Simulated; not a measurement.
An input:

```yaml
crystal:
  lattice:
    - [2.2615, -3.8305, 0.0]
    - [2.2615, 3.8305, 0.0]
    - [0.0, 0.0, 4.524]
  atoms:
    - { symbol: Ga, position: [0.8451, 0.1549, 0.081] }
    - { symbol: Ga, position: [0.6549, 0.3451, 0.581] }
    - { symbol: Ga, position: [0.1549, 0.8451, 0.919] }
    - { symbol: Ga, position: [0.3451, 0.6549, 0.419] }
hamiltonian:
  xc: r2scan
  pseudopotentials:
    kind: paw
    paw:
      Ga: "pseudopotentials/Ga.paw"
basis:
  ecutwfc: 500
  fft_grid_basis: typed
kpoints:
  mp_grid: { grid: [8, 8, 7], shift: [0, 0, 0] }
magnetization:
  spin_polarized: false
scf:
  occupations: { method: fermi_dirac, width: 0.1 }
relax:
  max_steps: 60
  f_tol: 0.01
  cell: {}
```

and its output:

```
Engine: dft, x86_64-unknown-linux-gnu
Pseudopotentials: kind: paw
Pseudopotential: Ga, paw, valence charge 13, recommended cutoff 500 eV (meta_gga) 
Functional definition: r2SCAN
  parameter k0 = 0.174
  parameter k1 = 0.065
  parameter a1 = 4.9479
  exchange = r2scan_x(k0 = k0, k1 = k1, a1 = a1)
  correlation = r2scan_c
Crystal: 4 atoms, lattice volume = 78.380 Å³
Basis set: ecut = 500 eV, 1997 PW (Γ), exchange–correlation on 144×144×144 points (64 copies of the dense FFT grid, shifted against one another)
Bands: 32, of which v1, the nominal top of the filled ones, is band 26 counted from 1 (25 counted from 0)
Symmetry: 8 space group operations
Space group: Cmce (ITA 64), of the structure as read, at distance tolerance 4.3e-5 Å
k-points: 84 of 448
Non-local potential: Ga, projectors of the file, l = 0: 2, l = 1: 2, l = 2: 3, l = 3: 1
PAW form: soft (Blöchl's): semilocal exchange-correlation on the pseudo side does not see the compensation charge
PAW frozen core: Ga, regenerated for the run's functional (the file was generated under x = pbe(κ = 0.804, μ = 0.2195149727645171), c = pbe(β = 0.06672455060314922))
PAW one-centre angular grid: Ga, 590 points (default); XC on 160 Gauss nodes
Initial density: superposition of atomic densities (neutral atoms: chi_scale 0, normalization atom), corrected by the library's trained network
Initial wavefunctions: pseudopotential atomic-orbital guess
Functional: x = r2scan, c = r2scan; τ floored in thin density (d = 2e-4 eV/Å³)
SCF iter   1: F=—  HF=-15161.047185 eV  |F-HF|=—  |Δ(HF+E_count)|=         —  Δρ=1.12e-2  dr2=4.13e-2  dr2_τ=4.47e-3  ethr=1.77e-3  ⟨swp⟩=5.5  Hψ=10629  notcnv=0
SCF iter   2: F=—  HF=-15161.067853 eV  |F-HF|=—  |Δ(HF+E_count)|=   2.07e-2  Δρ=3.09e-3  dr2=4.69e-3  dr2_τ=1.18e-4  ethr=7.95e-5  ⟨swp⟩=2.0  Hψ=6034  notcnv=0  defer=14
SCF iter   3: F=—  HF=-15161.067212 eV  |F-HF|=—  |Δ(HF+E_count)|=   6.41e-4  Δρ=2.60e-3  dr2=3.18e-3  dr2_τ=1.06e-5  ethr=9.02e-6  ⟨swp⟩=2.0  Hψ=4354  notcnv=0  defer=14
SCF iter   4: F=—  HF=-15161.066837 eV  |F-HF|=—  |Δ(HF+E_count)|=   3.75e-4  Δρ=9.11e-4  dr2=5.07e-4  dr2_τ=1.81e-6  ethr=6.11e-6  ⟨swp⟩=2.1  Hψ=3306  notcnv=0  defer=14
SCF iter   5: F=—  HF=-15161.066820 eV  |F-HF|=—  |Δ(HF+E_count)|=   1.68e-5  Δρ=2.47e-4  dr2=4.00e-5  dr2_τ=1.11e-7  ethr=9.74e-7  ⟨swp⟩=2.7  Hψ=4441  notcnv=0  defer=14
SCF iter   6: F=—  HF=-15161.066816 eV  |F-HF|=—  |Δ(HF+E_count)|=   4.18e-6  Δρ=2.97e-5  dr2=9.45e-7  dr2_τ=9.18e-9  ethr=7.69e-8  ⟨swp⟩=2.1  Hψ=3406  notcnv=0  defer=14
SCF iter   7: F=-15161.066816 eV  HF=-15161.066816 eV  |F-HF|=1.35e-8  |Δ(HF+E_count)|=   1.92e-7  Δρ=5.58e-6  dr2=4.41e-8  dr2_τ=1.58e-10  ethr=1.92e-10  ⟨swp⟩=3.0  Hψ=11853  notcnv=0
...
SCF iter   3: F=—  HF=-15161.078342 eV  |F-HF|=—  |Δ(HF+E_count)|=   1.81e-6  Δρ=5.48e-6  dr2=8.97e-9  dr2_τ=1.44e-9  ethr=4.79e-10  ⟨swp⟩=2.2  Hψ=4811  notcnv=0
SCF iter   4: F=—  HF=-15161.078342 eV  |F-HF|=—  |Δ(HF+E_count)|=   3.13e-8  Δρ=1.90e-6  dr2=2.16e-9  dr2_τ=5.18e-11  ethr=1.72e-11  ⟨swp⟩=2.0  Hψ=4880  notcnv=0
SCF iter   5: F=—  HF=-15161.078342 eV  |F-HF|=—  |Δ(HF+E_count)|=   5.07e-9  Δρ=1.15e-6  dr2=3.49e-10  dr2_τ=3.76e-12  ethr=4.15e-12  ⟨swp⟩=2.0  Hψ=4878  notcnv=0
SCF iter   6: F=—  HF=-15161.078342 eV  |F-HF|=—  |Δ(HF+E_count)|=  1.46e-10  Δρ=2.78e-7  dr2=4.51e-11  dr2_τ=4.29e-13  ethr=1.00e-12  ⟨swp⟩=2.0  Hψ=3261  notcnv=0
SCF iter   7: F=-15161.078342 eV  HF=-15161.078342 eV  |F-HF|=0.00e0  |Δ(HF+E_count)|=  2.18e-11  Δρ=6.50e-8  dr2=5.00e-12  dr2_τ=3.14e-14  ethr=1.00e-12  ⟨swp⟩=4.0  Hψ=9545  notcnv=0
SCF 7 converged in 7 iterations: F = -15161.078342 eV  dr2 = 5.00e-12
relax step   7: F+E_penalty+E_count = -15161.07834173 eV  Δ(F+E_penalty+E_count) = +6.008e-4 eV  max|allowed force component| = 1.511e-3 eV/Å  Δτ_max = 0.0000 Å  P = +0.002 GPa  Ω = 76.780 Å³  stress off target by 2.01e-2 GPa  SCF on the basis re-selected at this cell (its energy is not comparable with the rows above)  (7 SCF iters)
basis re-selected at this cell: Δ(F+E_penalty+E_count) = +6.008e-4 eV, ΔP = -0.007 GPa vs the last step (what re-selecting the basis moved, of the pressure what is left beyond the Pulay correction that the steps carried, after the strain that the cell walked since its last selection, with what the two solves' SCF thresholds leave and, on support functions, any second-order correction that the steps lacked; it is no measure of the basis error at this ecutwfc). This SCF's stress stands 2.01e-2 GPa from its target on what of the cell is left free (relax.cell.stress_tol is 5.00e-2 GPa) and its largest allowed force component is 1.51e-3 eV/Å (relax.f_tol is 1.00e-2 eV/Å): within both
SCF converged after 7 iterations
Free energy (F): -15161.078342 eV
Harris-Foulkes:  -15161.078342 eV  (|F-HF|=0.00e0)
Internal energy: -15161.051345 eV  (E = F + TS)
E sigma→0 (E₀):  -15161.064843 eV
Entropy (-TS):   -0.026997 eV (-6.749 meV/atom)
Fermi energy:    9.218039 eV
--- Per-component energies (eV) ---
  E_band       = -196.721964
  E_kinetic    = 459.859169
  E_local      = -7550.815444  (includes V_loc(G=0)·N_el)
  E_nonlocal   = 1699.041338
  E_hartree    = 3552.023455
  E_xc         = -250.426319
  E_vxc        = -239.891181  (∫ρ·V_xc dr)
  E_paw        = -8005.217087  (= ΣΔE_a)
  E_vpaw       = -1682.035066  (= ΣTr[D̂ρ^β])
  E_aug_tail   = -0.000185  (compensation charges beyond the density's cutoff)
  E_vtau       = 13.072448  (kinetic-family band-sum trace: ∫τ·v_τ [+ j·A + Jᵃ·Aᵃ] dr)
  E_ewald      = -5062.903993
  E_core_change = -2.612279  (= ΣΔE_core)
  E_smearing   = -0.026997  (= −TS)
  E_closure    = -0.000000  (closes the sum)
  Σ components = -15161.078342   (vs F -15161.078342, Δ=0.00e0)
--- Forces (eV/Å), atoms counted from 1 ---
  atom   1  Ga    -0.00000000     0.00151123     0.00082538
  atom   2  Ga     0.00000000    -0.00151123     0.00082538
  atom   3  Ga     0.00000000    -0.00151123    -0.00082538
  atom   4  Ga     0.00000000     0.00151123    -0.00082538
  max |Σ_I F_I| component: 0.00e0 eV/Å
--- Stress (GPa, compression-positive) ---
       -0.011342       0.000000       0.000000
        0.000000       0.020112       0.000000
        0.000000       0.000000      -0.003114
  P = ⅓ Tr σ = 0.0019 GPa (0.019 kbar)
--- Relaxed structure (6 steps of the walk, 6 accepted, 1 SCFs on fresh bases) ---
  F+E_penalty+E_count = -15161.07834173 eV   max|allowed force component| = 1.511e-3 eV/Å   (the final SCF, on the basis selected at the relaxed cell)
  cell:  # Å, volume = 76.7798 Å³
    - [2.231850332220966, -3.793228453937488, 1.9865446038435286e-33]
    - [2.231850332220966, 3.793228453937488, -2.4954130614715805e-33]
    - [-5.089809644725421e-34, -2.646701015257219e-33, 4.534641036330366]
  atoms:
    - { symbol: Ga, position: [0.8442341898235565, 0.15576581017644353, 0.08557942653634137] }
    - { symbol: Ga, position: [0.6557658101764434, 0.3442341898235566, 0.5855794265363413] }
    - { symbol: Ga, position: [0.15576581017644353, 0.8442341898235565, 0.9144205734636587] }
    - { symbol: Ga, position: [0.3442341898235566, 0.6557658101764434, 0.4144205734636585] }
```

The r2SCAN relaxation behind this (4 atoms in its input) took 3.3 min on one thread (processor not recorded). The program was a development build.
